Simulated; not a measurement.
# TlI: the effect of functional

Crystal: TlI.

```xyz
2
Lattice="4.1123 0.0000 0.0000 0.0000 4.1123 0.0000 0.0000 0.0000 4.1123" Properties=species:S:1:pos:R:3 pbc="T T T"
Tl    0.0000    0.0000    0.0000
I     2.0562    2.0562    2.0562
```

The cell isn't the ideal one: volume scaled by 0.94.

Alike in all runs:

```yaml
Program: an electronic-structure code
Task: single point
Potentials_or_basis: built-in PAW
k_mesh: 6 × 6 × 6
Occupations: fermi-dirac, width 0.05 eV
Spin: no spin polarisation
```

| functional | cutoff | gap on the mesh (eV) | pressure (GPa) |
| --- | --- | --- | --- |
| PBE | 420 eV (not typed: the program's choice for these potentials) | ? | ? |
| PBEsol | 420 eV (not typed: the program's choice for these potentials) | 1.28 | 0.4 |
| r2SCAN | 500 eV (not typed: the program's choice for these potentials) | 1.72 | 2.4 |

**Question.** What does the run with functional PBE give?

**Answer.** gap on the mesh 1.38 eV; pressure 2.8 GPa.

Caveats: spin-orbit coupling is left out, which as a rule narrows the gap of such compounds by several tenths of an eV; the PAW data sets come from PBE, with cores solved anew for the run's functional, which leaves a small shift of forces and pressure (some runs).

A k mesh can miss the band edges.

Wall-clock times with 2 atoms in the input: PBE single point, 1.6 s; PBEsol single point, 2.3 s; r2SCAN single point, 3.9 s. They ran on 2 threads of Arm Neoverse N1. The times give a sense of scale, and aren't a controlled comparison. The hosts were shared, and the program was a development build.
